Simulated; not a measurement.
Wanted: the native input for a run.

```yaml
Task: phonons
Functional: PBEsol
Potentials_or_basis: built-in PAW
Cutoff: "420 eV (not typed: the program's choice for these potentials)"
k_mesh: 6 × 6 × 6
Occupations: fermi-dirac, width 0.05 eV
Spin: no spin polarisation
```

The system is SnPt3.

```
Pt Sn
1.0
     4.00000    0.00000    0.00000
     0.00000    4.00000    0.00000
     0.00000    0.00000    4.00000
Pt Sn
3 1
Direct
  0.50000 0.50000 0.00000
  0.50000 0.00000 0.50000
  0.00000 0.50000 0.50000
  0.00000 0.00000 0.00000
```

These files were run (other wordings do the same):

input.yaml

```yaml
crystal:
  lattice:
    - [4.0, 0.0, 0.0]
    - [0.0, 4.0, 0.0]
    - [0.0, 0.0, 4.0]
  atoms:
    - { symbol: Pt, position: [0.5, 0.5, 0.0] }
    - { symbol: Pt, position: [0.5, 0.0, 0.5] }
    - { symbol: Pt, position: [0.0, 0.5, 0.5] }
    - { symbol: Sn, position: [0.0, 0.0, 0.0] }
hamiltonian:
  xc: pbesol
  pseudopotentials: { kind: paw }
kpoints:
  mp_grid: { grid: [6, 6, 6] }
scf:
  occupations: { method: fermi_dirac, width: 0.05 }
phonons:
  method: dfpt
```

Potentials or basis: built-in PAW.

Launch:

```console
$ dft run input.yaml --threads 2 --pin off --max-ram 5632MiB --backend cpu --events-out ev --progress --plain --runs-dir out
```

It gave:

```yaml
Band_gap_on_the_k_mesh: none (metal or under the smearing width)
Highest_phonon_frequency_at_Γ: 178 cm⁻¹
```

Run time: 36 s on 2 threads of Arm Neoverse V2, with other jobs on the host, peak memory 0.79 GiB.
